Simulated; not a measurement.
## Li3Sb: pressure against volume

Li3Sb, Fm-3m, a = 6.545 Å. The structure is a COD entry; whether it is the stable form wasn't checked. The program: r2SCAN, PAW, 500 eV, Γ-centred 8×8×8 mesh on 4 atoms, Gaussian smearing 0.02 eV; no spin polarisation. Symmetry fixes shape and atoms, so the cell is only scaled; pressure is positive in compression.

| V (Å³/atom) | P (GPa) |
| --- | --- |
| 15.417 | ? |
| 15.943 | 3.80 |
| 16.469 | 2.34 |
| 16.994 | 1.08 |
| 17.520 | 0.00 |
| 18.045 | -0.94 |
| 18.571 | -1.76 |
| 19.272 | -2.68 |

Problem. Take V0 = 17.520 Å³/atom, fit the third-order Birch–Murnaghan form to the other rows, and predict the missing pressure.

Solution. With the Eulerian strain f = ½[(V0/V)^(2/3) − 1] and y = P/[3f(1 + 2f)^(5/2)], the form is the line y = B0 + 1.5 B0 (B0′ − 4) f. Rows (f, y): 0.03245, 33.4; 0.02105, 33.4; 0.01026, 33.4; -0.00975, 33.8; -0.01905, 33.9; -0.03078, 34.0. Means f = 0.0006967, y = 33.650; Σ(Δf)² = 0.003004, ΣΔfΔy = -0.03294; the slope is their ratio. y = 33.66 − 10.97 f GPa, so B0 = 33.7 GPa and B0′ = 4 + 2 × (-10.97)/(3 × 33.66) = 3.78. At V = 15.417, f = 0.04449, y = 33.17 and P = 5.48 GPa. The run gave 5.49 GPa, so the fit is 0.01 GPa too low, a small miss on the scale of the series.

Cost: 8 runs of about 2 core-minutes in all, on AMD EPYC (Zen 3) (shared hosts).